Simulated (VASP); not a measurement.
Wanted: the native input for a VASP 6.6.1 run.

- Task: relaxation of cell and atoms
- Functional: PBEsol
- Potentials or basis: VASP PAW PBE potentials, release 64 (Zr_sv, Ni)
- Cutoff: 600 eV
- k mesh: 12 × 12 × 10
- Occupations: methfessel-paxton, width 0.1 eV
- Spin: no spin polarisation
- Further INCAR settings: ALGO = Normal; EDIFF = 1e-06; IBRION = 2; EDIFFG = -0.01; NSW = 90; ISIF = 3

The structure of ZrNi lies in POSCAR:

```
ZrNi
1.0
    1.6340000000     -4.9685000000      0.0000000000
    1.6340000000      4.9685000000      0.0000000000
    0.0000000000      0.0000000000      4.1010000000
Zr Ni
2 2
Direct
    0.6391000000      0.3609000000      0.2500000000
    0.3609000000      0.6391000000      0.7500000000
    0.9183000000      0.0817000000      0.2500000000
    0.0817000000      0.9183000000      0.7500000000
```

These files were run (other wordings do the same):

INCAR

```
SYSTEM = ZrNi
ALGO = Normal
EDIFF = 1E-6
EDIFFG = -0.01
ENCUT = 600
GGA = PS
IBRION = 2
ISIF = 3
ISMEAR = 1
KPAR = 2
LASPH = .TRUE.
LCHARG = .FALSE.
LREAL = .FALSE.
LWAVE = .FALSE.
NELM = 80
NSW = 90
PREC = Accurate
SIGMA = 0.1
```

KPOINTS

```
k-points
0
G
  12 12 10
  0 0 0
```

Potentials or basis: VASP PAW PBE potentials, release 64 (Zr_sv, Ni).

The run is started by

```sh
$ cat potpaw_PBE.64/Zr_sv/POTCAR potpaw_PBE.64/Ni/POTCAR > POTCAR
$ mpirun -np 2 vasp_std > vasp.out
```

Results of the run:

The relaxed volume is 16.16 Å³/atom, the relaxed cell is a = 5.201 Å, b = 5.201 Å, c = 4.013 Å, α = 90.00°, β = 90.00°, γ = 143.45° and the space group after relaxing (to 0.05 Å) is Cmcm (No. 63). The energy gained by relaxing is 8.1 meV/atom, the ionic steps are 11 and the pressure after relaxing is 0.1 GPa. The largest force after relaxing is 0.004 eV/Å and the band gap on the k mesh is none (metal or under the smearing width).

Caveat: the PAW data sets were made with another functional, which shifts forces and pressure a little.

Run time: 19 min on 2 MPI ranks on Intel(R) Xeon(R) Platinum 8559C (Emerald Rapids), on a shared host, peak memory 0.62 GiB a rank.
